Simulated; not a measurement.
The system is TiSi.

```
Ti Si
1.0
     3.79895    0.00000    0.00000
     0.00000    1.80670    2.13948
     0.00000   -1.80670    2.13948
Ti Si
1 1
Direct
  0.00000 0.04484 0.04484
  0.50000 0.55666 0.55666
```

The cell comes from a database or a generator and needn't be the stable form of this composition.

Base run:

* Program: an electronic-structure code
* Functional: PBEsol
* Potentials or basis: all-electron LAPW, scalar-relativistic
* Cutoff: 237 eV
* Density cutoff: 950 eV
* Basis error allowed: 0.001 eV/atom
* k mesh: 7 × 10 × 10
* Occupations: fermi-dirac, width 0.05 eV
* Spin: no spin polarisation
* Hubbard terms: Ti d U = 8 eV

Its results: pressure 18.0 GPa; largest force 0.121 eV/Å.

Task: After a change of settings the same cell gave: pressure -8.0 GPa; largest force 0.033 eV/Å. Which change was it?
A. functional from PBEsol to LDA; hubbard terms from Ti d U = 8 eV to none
B. potentials or basis from all-electron LAPW, scalar-relativistic to all-electron LAPW, inner shells corrected to Dirac's equation; hubbard terms from Ti d U = 8 eV to none
C. hubbard terms from Ti d U = 8 eV to Ti d U = 6 eV
D. potentials or basis from all-electron LAPW, scalar-relativistic to all-electron LAPW, non-relativistic; hubbard terms from Ti d U = 8 eV to none

Result: A.

Caveats: U is the effective U less J, on atomic orbitals that reach past the spheres (some runs); U without spin polarisation on a metal has little footing (some runs); the U is typed as a test and isn't derived for this compound (some runs).

Not every run made on this cell is shown here.

Cost: 9 timed runs behind this (inputs of 2 atoms) took 25 to 79 s of wall time each (median 48 s), on one thread of various Arm Neoverse and Intel Xeon processors. Of these: PBEsol single point, 25 s; LDA band structure, 46 s; PBEsol band structure (3 runs), 34 to 48 s each. The times give a sense of scale, and aren't a controlled comparison. The hosts were shared with other jobs. The program was a development build.
